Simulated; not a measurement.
**Relaxation of Na₂Te**

These are results of an electronic-structure code, DFT r2SCAN, scalar-relativistic, plane waves, PAW, not measurements. Settings: 500 eV cutoff, 6×6×6 k-mesh, Gaussian smearing of 0.02 eV, no spin polarisation.

What was changed: relaxed at 8 GPa.

Other phases may be more stable at this pressure.

Command:

```bash
dft run input.yaml --threads 1 --pin off --max-ram 2560MiB --backend cpu --events-out ev --progress --plain --runs-dir out
```

Input:

```yaml
crystal:
  lattice:
    - [0.0, 3.409554791, 3.409554791]
    - [3.409554791, 0.0, 3.409554791]
    - [3.409554791, 3.409554791, 0.0]
  atoms:
    - { symbol: Na, position: [0.25, 0.25, 0.25] }
    - { symbol: Na, position: [0.75, 0.75, 0.75] }
    - { symbol: Te, position: [0.0, 0.0, 0.0] }
basis:
  ecutwfc: 500
kpoints:
  mp_grid: { grid: [6, 6, 6] }
hamiltonian:
  xc: r2scan
scf:
  occupations: { method: gaussian, width: 0.02 }
output:
  forces: true
  stress: true
  eigenvalues: true
relax:
  adjacent_minimum: "off"
  f_tol: 0.008
  max_steps: 50
  cell: { stress_tol: 0.08, p_target: 8.0 }
```

F is the free energy. Steps run on the plane waves of an earlier cell, but the last one, and at times one on the way, on a freshly chosen basis, so a repeated geometry can differ a little in energy. The relaxation lowers the enthalpy F + PV at the target pressure, so F itself can rise.

Steps:

| step | F − F(1) (eV) | largest force component (eV/Å) | V (Å³/atom) | P (GPa) |
| --- | --- | --- | --- | --- |
| 1 | 0.0000 | 0.000 | 26.424 | 6.17 |
| 2 | 0.1688 | 0.000 | 25.188 | 8.53 |
| 3 | 0.1275 | 0.000 | 25.456 | 7.97 |
| 4 | 0.1278 | 0.000 | 25.456 | 7.97 |

Relaxed structure:

```
CELL_PARAMETERS angstrom
0.00000 3.36738 3.36738
3.36738 0.00000 3.36738
3.36738 3.36738 0.00000
ATOMIC_POSITIONS crystal
Na 0.25000 0.25000 0.25000
Na 0.75000 0.75000 0.75000
Te 0.00000 0.00000 0.00000
```

It takes space group Fm-3m (No. 225, cubic). The conventional cell has a = 6.735 Å, b = 6.735 Å, c = 6.735 Å, α = 90.00°, β = 90.00°, γ = 90.00°. Na (site symmetry -43m) has 4 Te at 2.92 Å as nearest neighbours. Te (site symmetry m-3m) has 8 Na at 2.92 Å as nearest neighbours.

The run converged. The run took 18 s on 1 thread of Arm Neoverse V1, on a shared host, peak memory 0.53 GiB.